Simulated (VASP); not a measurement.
Here is a VASP 6.6.1 calculation.

File INCAR:

```
SYSTEM = ZrS
PREC = Accurate
ENCUT = 520
EDIFF = 1E-7
ISMEAR = -1
SIGMA = 0.05
LREAL = .FALSE.
LASPH = .TRUE.
NELM = 100
ALGO = Normal
ISIF = 2
LWAVE = .FALSE.
LCHARG = .FALSE.
LDIPOL = .TRUE.
IDIPOL = 3
DIPOL = 0.5 0.5 0.500
IBRION = 2
NSW = 60
EDIFFG = -0.01
```

Contents of KPOINTS:

```
Automatic mesh
0
G
  6 6 1
  0 0 0
```

POSCAR

```
ZrS
1.0
    3.5500000000      0.0000000000      0.0000000000
    0.0000000000      3.5500000000      0.0000000000
    0.0000000000      0.0000000000     25.2222000000
S Zr
4 4
Selective dynamics
Direct
    0.0000000000      0.5000000000      0.2973570902  F F F
    0.5000000000      0.0000000000      0.4524664779  F F F
    0.0000000000      0.5000000000      0.5475335221  T T T
    0.5000000000      0.0000000000      0.7026429098  T T T
    0.5000000000      0.0000000000      0.3273782620  F F F
    0.0000000000      0.5000000000      0.4224453061  F F F
    0.5000000000      0.0000000000      0.5775546939  T T T
    0.0000000000      0.5000000000      0.6726217380  T T T
```

Potentials or basis: VASP PAW LDA potentials, release 64 (S, Zr_sv).

Run with:

```console
$ cat potpaw_LDA.64/S/POTCAR potpaw_LDA.64/Zr_sv/POTCAR > POTCAR
$ mpirun -np 1 vasp_std > vasp.out
```

**Question.** Predict the band gap on the k mesh.

**Answer.** None (metal or under the smearing width).

**Question.** Predict the energy gained by relaxing.

**Answer.** 108.5 meV/atom.

Final structure:
```cif
data_structure
_symmetry_space_group_name_H-M 'P 1'
_symmetry_Int_Tables_number 1
_cell_length_a 3.5500
_cell_length_b 3.5500
_cell_length_c 25.2222
_cell_angle_alpha 90.000
_cell_angle_beta 90.000
_cell_angle_gamma 90.000
_cell_volume 317.86
loop_
_atom_site_label
_atom_site_type_symbol
_atom_site_fract_x
_atom_site_fract_y
_atom_site_fract_z
_atom_site_occupancy
S1 S 0.00000 0.50000 0.29736 1
S2 S 0.50000 0.00000 0.45247 1
S3 S 0.00000 0.50000 0.53962 1
S4 S 0.50000 0.00000 0.66400 1
Zr1 Zr 0.50000 0.00000 0.32738 1
Zr2 Zr 0.00000 0.50000 0.42245 1
Zr3 Zr 0.50000 0.00000 0.55793 1
Zr4 Zr 0.00000 0.50000 0.64016 1
```

Timing: the LDA relaxation behind this (8 atoms in its input) took 69 min of wall time on one MPI rank of Intel Xeon 6975P-C (Granite Rapids). The host was shared with other jobs.
